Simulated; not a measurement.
**Does this entry for H5ClO2 lie near equilibrium?**

The cell is a structure deposited in the COD.

```cif
data_H5ClO2
_symmetry_space_group_name_H-M 'P2_1/c'
_symmetry_Int_Tables_number 14
_cell_length_a 3.9910
_cell_length_b 12.0550
_cell_length_c 6.6980
_cell_angle_alpha 90.000
_cell_angle_beta 100.580
_cell_angle_gamma 90.000
loop_
_atom_site_label
_atom_site_type_symbol
_atom_site_symmetry_multiplicity
_atom_site_Wyckoff_symbol
_atom_site_fract_x
_atom_site_fract_y
_atom_site_fract_z
H1 H 4 e 0.3800 0.1600 0.9250
H5 H 4 e 0.2200 0.1100 0.4100
H9 H 4 e 0.7300 0.1900 0.0750
H13 H 4 e 0.4300 0.0930 0.1600
H17 H 4 e 0.1400 0.9900 0.2800
Cl Cl 4 e 0.0182 0.3277 0.1482
O25 O 4 e 0.2949 0.0572 0.2974
O29 O 4 e 0.5533 0.1279 0.0244
```

One atom of each set is listed.

Level of theory: DFT, PBE, plane waves and PAW, scalar-relativistic, 420 eV cutoff, Γ-centred 6×2×4 k-points, Fermi–Dirac smearing 0.02 eV.

(1) Do the atoms and the cell lie near the calculated equilibrium?

Results:

(1) No. The largest force is 2.9 eV/Å, on atom 29 (O: 3 H at 0.95–1.19 Å), and the pressure is -0.7 GPa. The atoms have to be relaxed before gradients are taken from this entry.

The run behind this (32 atoms in its input) took 60 s of wall time on one thread of Arm Neoverse V1. Command: `dft run input.yaml --threads 1 --pin off --max-ram 3072MiB --backend cpu --events-out ev --progress --plain --runs-dir out`. The host was shared, and the program was a development build.
